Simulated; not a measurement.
Runs of the program on PbI2. Symmetry: P-3m1, No. 164, trigonal system. The conventional cell has a = 4.555 Å, b = 4.555 Å, c = 6.977 Å, α = 90.00°, β = 90.00°, γ = 120.00°. Around Pb (site symmetry -3m) lie 6 I at 3.21 Å. Around I (site symmetry 3m) lie 3 Pb at 3.21 Å.

| level | gap on the mesh (eV) | pressure (GPa) | largest force (eV/Å) |
| --- | --- | --- | --- |
| PBE | 2.22 | 1.8 | 0.17 |
| r2SCAN | 2.61 | 1.3 | 0.12 |
| LDA | 2.03 | -1.0 | (b) |
| PBEsol | 2.12 | (a) | 0.01 |

Alike in all rows: task band structure; potentials or basis all-electron LAPW, scalar-relativistic; no spin polarisation; cell as given; k mesh 7 × 7 × 4; cutoff (eV) 163; smearing fermi-dirac 0.05 eV; basis error allowed 0.002 eV/atom.

**Question.** Fill in the values left out.

**Answer.** (a) 0.1; (b) 0.07.

Caveats: spin-orbit coupling is left out, which as a rule narrows the gap of such compounds by several tenths of an eV; this functional lacks dispersion, which binds the layers, so the pressure and a relaxed spacing across them are unreliable (some runs).

A k mesh can miss the band edges, and the runs leave out spin-orbit coupling on I, Pb.

Wall times with 3 atoms in the input: PBEsol band structure, 22 s; LDA band structure, 22 s; PBE band structure, 22 s; r2SCAN band structure, 26 s. They ran on 2 threads of Arm Neoverse V1. This isn't a like-for-like benchmark. The hosts were shared, and the program was a development build.
